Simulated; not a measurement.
# Structures of CuI: which is lowest?

Plane-wave DFT with scalar-relativistic PAW potentials, cutoff 420 eV, Γ-centred meshes chosen by cell and gap, Gaussian smearing with energies taken to zero width. Every cell was relaxed (cell and atoms) in a run of its own, within the symmetry of its start. Functional: PBE+D3(BJ).

Relaxed structures (starts from databases or built by putting these elements on another compound's sites):
A. Fm-3m, 2 atoms in the computed cell, a = 5.621 Å; sites (symmetry × multiplicity) Cu m-3m × 4, I m-3m × 4; start: built
B. P-3m1, 4 atoms in the computed cell, a = 4.072 Å, c = 7.107 Å; sites (symmetry × multiplicity) Cu 3m. × 2, I 3m. × 2; start: database
C. P4/nmm, 4 atoms in the computed cell, a = 4.018 Å, c = 6.231 Å; sites (symmetry × multiplicity) Cu -4m2 × 2, I 4mm × 2; start: database
D. F-43m, 2 atoms in the computed cell, a = 5.971 Å; sites (symmetry × multiplicity) Cu -43m × 4, I -43m × 4; start: database

Problem. Rank them by energy. Could pressure change the order?

Solution.
| structure | group | E − E(lowest) (meV/atom) | V (Å³/atom) | gap on mesh (eV) |
| --- | --- | --- | --- | --- |
| B | P-3m1 | 0.0 | 25.52 | 1.61 |
| C | P4/nmm | 12.6 | 25.16 | 1.53 |
| D | F-43m | 13.9 | 26.61 | 1.25 |
| A | Fm-3m | 173 | 22.20 | 0.00 |

B is lowest, 13 meV/atom under C. A is denser by 3.31 Å³/atom, so pressure favours it: ΔE/ΔV, with ΔE in eV and 1 eV/Å³ = 160.2 GPa, gives about 8 GPa for equal enthalpy if both cells were rigid, a rough figure since the two compress differently. Other structures may lie lower than all of these, and vibrations aren't counted.

Spin-orbit coupling is left out, which matters for the bands of heavy elements.

Cost: 4 timed runs behind this (PBE+D3(BJ) cell relaxation; inputs of 2 to 4 atoms) took 6.7 s to 4 min of wall time each, on one thread of Arm Neoverse V2 or Intel Xeon at 2.5 GHz (Skylake/Cascade Lake), where recorded. Launch command of the longest: `dft run input.yaml --threads 1 --pin off --max-ram 2560MiB --backend cpu --events-out ev --progress --plain --runs-dir out`. Some hosts were shared with other jobs. The program was a development build.
